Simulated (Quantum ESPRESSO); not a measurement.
# SiC (P6_3mc) in Quantum ESPRESSO: settings compared, part 2 of 3

Quantum ESPRESSO 7.5. Earlier steps stand in the parts before.

## 3. Band structure, vdW-DF-cx

Input file pw.in:

```
&CONTROL
  calculation = 'scf'
  prefix = 'pwscf'
  outdir = './tmp'
  pseudo_dir = './pseudo'
  tprnfor = .true.
  tstress = .true.
  disk_io = 'low'
/
&SYSTEM
  ibrav = 0
  A = 3.07569415
  nat = 8
  ntyp = 2
  ecutwfc = 82
  nbnd = 24
  input_dft = 'vdw-df-cx'
  occupations = 'smearing'
  smearing = 'fd'
  degauss = 0.00367493
/
&ELECTRONS
  conv_thr = 1.6d-09
  electron_maxstep = 120
  mixing_beta = 0.5
/
ATOMIC_SPECIES
Si    28.0850 Si.upf
C     12.0110 C.upf
CELL_PARAMETERS alat
   0.9999999999    0.0000000000    0.0000000000
  -0.4999999999    0.8660254037    0.0000000000
   0.0000000000    0.0000000000    3.2742678527
ATOMIC_POSITIONS alat
Si     0.0000000000    0.0000000000    0.6152165281
Si     0.0000000000    0.0000000000    2.2523504545
Si     0.0000000000    0.5773502692    1.4336119197
Si     0.5000000000    0.2886751345    3.0707458460
C      0.0000000000    0.0000000000    0.0015063269
C      0.0000000000    0.0000000000    1.6386402533
C      0.0000000000    0.5773502692    0.8179205900
C      0.5000000000    0.2886751345    2.4550545163
K_POINTS automatic
10 10 3 0 0 0
```

Input file bands.in:

```
&CONTROL
  calculation = 'bands'
  prefix = 'pwscf'
  outdir = './tmp'
  pseudo_dir = './pseudo'
  disk_io = 'low'
  verbosity = 'high'
/
&SYSTEM
  ibrav = 0
  A = 3.07569415
  nat = 8
  ntyp = 2
  ecutwfc = 82
  nbnd = 24
  input_dft = 'vdw-df-cx'
  occupations = 'smearing'
  smearing = 'fd'
  degauss = 0.00367493
/
&ELECTRONS
  conv_thr = 1d-08
  electron_maxstep = 120
  mixing_beta = 0.5
  diago_full_acc = .true.
/
ATOMIC_SPECIES
Si    28.0850 Si.upf
C     12.0110 C.upf
CELL_PARAMETERS alat
   0.9999999999    0.0000000000    0.0000000000
  -0.4999999999    0.8660254037    0.0000000000
   0.0000000000    0.0000000000    3.2742678527
ATOMIC_POSITIONS alat
Si     0.0000000000    0.0000000000    0.6152165281
Si     0.0000000000    0.0000000000    2.2523504545
Si     0.0000000000    0.5773502692    1.4336119197
Si     0.5000000000    0.2886751345    3.0707458460
C      0.0000000000    0.0000000000    0.0015063269
C      0.0000000000    0.0000000000    1.6386402533
C      0.0000000000    0.5773502692    0.8179205900
C      0.5000000000    0.2886751345    2.4550545163
K_POINTS crystal
60
 0.0000000000  0.0000000000  0.0000000000 1
 0.0555555556  0.0000000000  0.0000000000 1
 0.1111111111  0.0000000000  0.0000000000 1
 0.1666666667  0.0000000000  0.0000000000 1
 0.2222222222  0.0000000000  0.0000000000 1
 0.2777777778  0.0000000000  0.0000000000 1
 0.3333333333  0.0000000000  0.0000000000 1
 0.3888888889  0.0000000000  0.0000000000 1
 0.4444444444  0.0000000000  0.0000000000 1
 0.5000000000  0.0000000000  0.0000000000 1
 0.4666666667  0.0666666667  0.0000000000 1
 0.4333333333  0.1333333333  0.0000000000 1
 0.4000000000  0.2000000000  0.0000000000 1
 0.3666666667  0.2666666667  0.0000000000 1
 0.3333333333  0.3333333333  0.0000000000 1
 0.3000000000  0.3000000000  0.0000000000 1
 0.2666666667  0.2666666667  0.0000000000 1
 0.2333333333  0.2333333333  0.0000000000 1
 0.2000000000  0.2000000000  0.0000000000 1
 0.1666666667  0.1666666667  0.0000000000 1
 0.1333333333  0.1333333333  0.0000000000 1
 0.1000000000  0.1000000000  0.0000000000 1
 0.0666666667  0.0666666667  0.0000000000 1
 0.0333333333  0.0333333333  0.0000000000 1
 0.0000000000  0.0000000000  0.0000000000 1
 0.0000000000  0.0000000000  0.2500000000 1
 0.0000000000  0.0000000000  0.5000000000 1
 0.0555555556  0.0000000000  0.5000000000 1
 0.1111111111  0.0000000000  0.5000000000 1
 0.1666666667  0.0000000000  0.5000000000 1
 0.2222222222  0.0000000000  0.5000000000 1
 0.2777777778  0.0000000000  0.5000000000 1
 0.3333333333  0.0000000000  0.5000000000 1
 0.3888888889  0.0000000000  0.5000000000 1
 0.4444444444  0.0000000000  0.5000000000 1
 0.5000000000  0.0000000000  0.5000000000 1
 0.4666666667  0.0666666667  0.5000000000 1
 0.4333333333  0.1333333333  0.5000000000 1
 0.4000000000  0.2000000000  0.5000000000 1
 0.3666666667  0.2666666667  0.5000000000 1
 0.3333333333  0.3333333333  0.5000000000 1
 0.3076923077  0.3076923077  0.5000000000 1
 0.2820512821  0.2820512821  0.5000000000 1
 0.2564102564  0.2564102564  0.5000000000 1
 0.2307692308  0.2307692308  0.5000000000 1
 0.2051282051  0.2051282051  0.5000000000 1
 0.1794871795  0.1794871795  0.5000000000 1
 0.1538461538  0.1538461538  0.5000000000 1
 0.1282051282  0.1282051282  0.5000000000 1
 0.1025641026  0.1025641026  0.5000000000 1
 0.0769230769  0.0769230769  0.5000000000 1
 0.0512820513  0.0512820513  0.5000000000 1
 0.0256410256  0.0256410256  0.5000000000 1
 0.0000000000  0.0000000000  0.5000000000 1
 0.5000000000  0.0000000000  0.5000000000 1
 0.5000000000  0.0000000000  0.2500000000 1
 0.5000000000  0.0000000000  0.0000000000 1
 0.3333333333  0.3333333333  0.0000000000 1
 0.3333333333  0.3333333333  0.2500000000 1
 0.3333333333  0.3333333333  0.5000000000 1
```

Potentials or basis: PseudoDojo 0.4.1 SR PBE standard.

Launch:

```sh
$ OMP_NUM_THREADS=1 pw.x -in pw.in > pw.out
$ OMP_NUM_THREADS=1 pw.x -in bands.in > bands.out
```

Run time: 5.4 min. Hardware: 1 thread of INTEL XEON PLATINUM 8581C at 2.30GHz (Emerald Rapids), shared host; peak memory 0.27 GiB.

The run converged. Its results:

* Free energy: -1118.3955 eV
* Pressure: 2.5 GPa
* Largest force: 0.009 eV/Å
* Band gap on the k mesh: 2.19 eV, indirect (least direct gap 3.32 eV)
* Band gap along the path: 2.19 eV, indirect (least direct gap 3.32 eV)

Forces on the atoms (eV/Å):
```
Si   0.000  0.000 -0.009
Si   0.000  0.000 -0.009
Si   0.000  0.000 -0.007
Si   0.000  0.000 -0.007
C    0.000  0.000  0.006
C    0.000  0.000  0.006
C    0.000  0.000  0.009
C    0.000  0.000  0.009
```

Levels at the corners of the path, in eV from the valence-band top:
```
point  band 13  band 14  band 15  band 16  band 17  band 18  band 19  band 20
    Γ    -0.58    -0.05     0.00     0.00     5.11     5.69     6.30     6.33
    M    -2.37    -2.23    -1.58    -1.12     2.19     2.33     4.21     4.75
    K    -4.01    -2.88    -2.88    -1.67     3.94     3.94     5.19     5.58
    Γ    -0.58    -0.05     0.00     0.00     5.11     5.69     6.30     6.33
    A    -0.21    -0.21    -0.21    -0.21     5.32     5.32     6.78     6.78
    L    -2.51    -2.51    -1.56    -1.56     2.61     2.61     4.20     4.20
    H    -2.76    -2.76    -2.46    -2.46     3.21     3.21     6.69     6.69
    A    -0.21    -0.21    -0.21    -0.21     5.32     5.32     6.78     6.78
    L    -2.51    -2.51    -1.56    -1.56     2.61     2.61     4.20     4.20
    M    -2.37    -2.23    -1.58    -1.12     2.19     2.33     4.21     4.75
    K    -4.01    -2.88    -2.88    -1.67     3.94     3.94     5.19     5.58
    H    -2.76    -2.76    -2.46    -2.46     3.21     3.21     6.69     6.69
```

Caveat: the potentials were made for another functional, which shifts forces and pressure.

## 4. Band structure, optB88-vdW

Input file pw.in:

```
&CONTROL
  calculation = 'scf'
  prefix = 'pwscf'
  outdir = './tmp'
  pseudo_dir = './pseudo'
  tprnfor = .true.
  tstress = .true.
  disk_io = 'low'
/
&SYSTEM
  ibrav = 0
  nat = 8
  ntyp = 2
  ecutwfc = 82
  nbnd = 24
  input_dft = 'vdw-df-obk8'
  occupations = 'smearing'
  smearing = 'fd'
  degauss = 0.00367493
/
&ELECTRONS
  conv_thr = 1.6d-09
  electron_maxstep = 120
  mixing_beta = 0.5
/
ATOMIC_SPECIES
Si    28.0850 Si.upf
C     12.0110 C.upf
CELL_PARAMETERS angstrom
   3.0756941497    0.0000000000    0.0000000000
  -1.5378470748    2.6636292679    0.0000000000
   0.0000000000    0.0000000000   10.0706464800
ATOMIC_POSITIONS crystal
Si     0.0000000000    0.0000000000    0.1878943800
Si     0.0000000000    0.0000000000    0.6878943800
Si     0.3333333333    0.6666666667    0.4378419800
Si     0.6666666667    0.3333333333    0.9378419800
C      0.0000000000    0.0000000000    0.0004600500
C      0.0000000000    0.0000000000    0.5004600500
C      0.3333333333    0.6666666667    0.2498025900
C      0.6666666667    0.3333333333    0.7498025900
K_POINTS automatic
10 10 3 0 0 0
```

bands.in: that of step 3 with these lines changed.

```diff
@@ -10,3 +10,2 @@
   ibrav = 0
-  A = 3.07569415
   nat = 8
@@ -15,3 +14,3 @@
   nbnd = 24
-  input_dft = 'vdw-df-cx'
+  input_dft = 'vdw-df-obk8'
   occupations = 'smearing'
@@ -29,15 +28,15 @@
 C     12.0110 C.upf
-CELL_PARAMETERS alat
-   0.9999999999    0.0000000000    0.0000000000
-  -0.4999999999    0.8660254037    0.0000000000
-   0.0000000000    0.0000000000    3.2742678527
-ATOMIC_POSITIONS alat
-Si     0.0000000000    0.0000000000    0.6152165281
-Si     0.0000000000    0.0000000000    2.2523504545
-Si     0.0000000000    0.5773502692    1.4336119197
-Si     0.5000000000    0.2886751345    3.0707458460
-C      0.0000000000    0.0000000000    0.0015063269
-C      0.0000000000    0.0000000000    1.6386402533
-C      0.0000000000    0.5773502692    0.8179205900
-C      0.5000000000    0.2886751345    2.4550545163
+CELL_PARAMETERS angstrom
+   3.0756941497    0.0000000000    0.0000000000
+  -1.5378470748    2.6636292679    0.0000000000
+   0.0000000000    0.0000000000   10.0706464800
+ATOMIC_POSITIONS crystal
+Si     0.0000000000    0.0000000000    0.1878943800
+Si     0.0000000000    0.0000000000    0.6878943800
+Si     0.3333333333    0.6666666667    0.4378419800
+Si     0.6666666667    0.3333333333    0.9378419800
+C      0.0000000000    0.0000000000    0.0004600500
+C      0.0000000000    0.0000000000    0.5004600500
+C      0.3333333333    0.6666666667    0.2498025900
+C      0.6666666667    0.3333333333    0.7498025900
 K_POINTS crystal
```

Launch:

```sh
$ OMP_NUM_THREADS=1 pw.x -in pw.in > pw.out
$ OMP_NUM_THREADS=1 pw.x -in bands.in > bands.out
```

It took 5.3 min on 1 thread of INTEL XEON PLATINUM 8581C at 2.30GHz (Emerald Rapids), shared host; peak memory 0.27 GiB.

It converged, with:

```yaml
Free_energy: -1124.3438 eV
Pressure: 5.5 GPa
Largest_force: 0.014 eV/Å
Band_gap_on_the_k_mesh: 2.39 eV, indirect (least direct gap 3.50 eV)
Band_gap_along_the_path: 2.39 eV, indirect (least direct gap 3.50 eV)
```

Forces in eV/Å, atoms in the order of the input:
```
Si   0.000  0.000 -0.014
Si   0.000  0.000 -0.014
Si   0.000  0.000 -0.003
Si   0.000  0.000 -0.003
C    0.000  0.000  0.007
C    0.000  0.000  0.007
C    0.000  0.000  0.009
C    0.000  0.000  0.009
```

Levels at the corners of the path, in eV from the valence-band top:
```
point  band 13  band 14  band 15  band 16  band 17  band 18  band 19  band 20
    Γ    -0.58    -0.05     0.00     0.00     5.24     5.82     6.44     6.45
    M    -2.34    -2.20    -1.56    -1.11     2.39     2.52     4.39     4.88
    K    -3.93    -2.82    -2.82    -1.66     4.12     4.12     5.35     5.73
    Γ    -0.58    -0.05     0.00     0.00     5.24     5.82     6.44     6.45
    A    -0.20    -0.20    -0.20    -0.20     5.45     5.45     6.91     6.91
    L    -2.46    -2.46    -1.54    -1.54     2.80     2.80     4.36     4.36
    H    -2.72    -2.72    -2.42    -2.42     3.40     3.40     6.82     6.82
    A    -0.20    -0.20    -0.20    -0.20     5.45     5.45     6.91     6.91
    L    -2.46    -2.46    -1.54    -1.54     2.80     2.80     4.36     4.36
    M    -2.34    -2.20    -1.56    -1.11     2.39     2.52     4.39     4.88
    K    -3.93    -2.82    -2.82    -1.66     4.12     4.12     5.35     5.73
    H    -2.72    -2.72    -2.42    -2.42     3.40     3.40     6.82     6.82
```

Caveat: the potentials were made for another functional, which shifts forces and pressure.

[end of part 2 of 3]
